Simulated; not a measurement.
**InAs: single point with PBEsol**

InAs:

```xyz
4
Lattice="4.3114 0.0000 0.0000 -2.1557 3.7338 0.0000 0.0000 0.0000 7.0888" Properties=species:S:1:pos:R:3 pbc="T T T"
In    0.0000    2.4892    0.0042
In    2.1557    1.2446    3.5486
As    0.0000    2.4892    2.6577
As    2.1557    1.2446    6.2021
```

Measurements of this composition are mostly on another form, of space group No. 216.

| Property | Result |
| --- | --- |
| Program | unnamed code |
| Task | single point |
| Functional | PBEsol |
| Potentials or basis | all-electron LAPW, scalar-relativistic |
| Cutoff | 275 eV (chosen from the basis error) |
| Basis error allowed | 0.001 eV/atom |
| k mesh | 7 × 7 × 4 |
| Occupations | fermi-dirac, width 0.05 eV |
| Spin | no spin polarisation |

```
Pressure               : -0.6 GPa
Band gap on the k mesh : none (metal or under the smearing width)
Loewdin charges        : In +0.22; As -0.18 e
```

Forces on the atoms (eV/Å):
```
In   0.000  0.000  0.003
In   0.000  0.000  0.003
As   0.000  0.000 -0.003
As   0.000  0.000 -0.003
```

Stress tensor (GPa, compression positive):
```
-0.59  0.00  0.00
 0.00 -0.59  0.00
 0.00  0.00 -0.69
```

Levels at points of the mesh, in eV from the Fermi level:
```csv
k point,band 40,band 41,band 42,band 43,band 44,band 45,band 46,band 47,band 48,band 49
"(0.00, 0.00, 0.00)",-1.03,-1.03,-0.45,-0.12,-0.02,-0.02,0.57,3.68,3.68,3.96
"(0.00, 0.00, -0.50)",-3.78,-0.58,-0.58,-0.58,-0.58,1.11,1.11,4.31,4.31,4.31
```

Run time: 30 s on 2 threads of AMD EPYC 7R13 Processor (Zen 3), with other jobs on the host, peak memory 0.53 GiB.

Caveat: this crystal is a semiconductor, whose small gap the functional closes, so the metal is an error of the method.
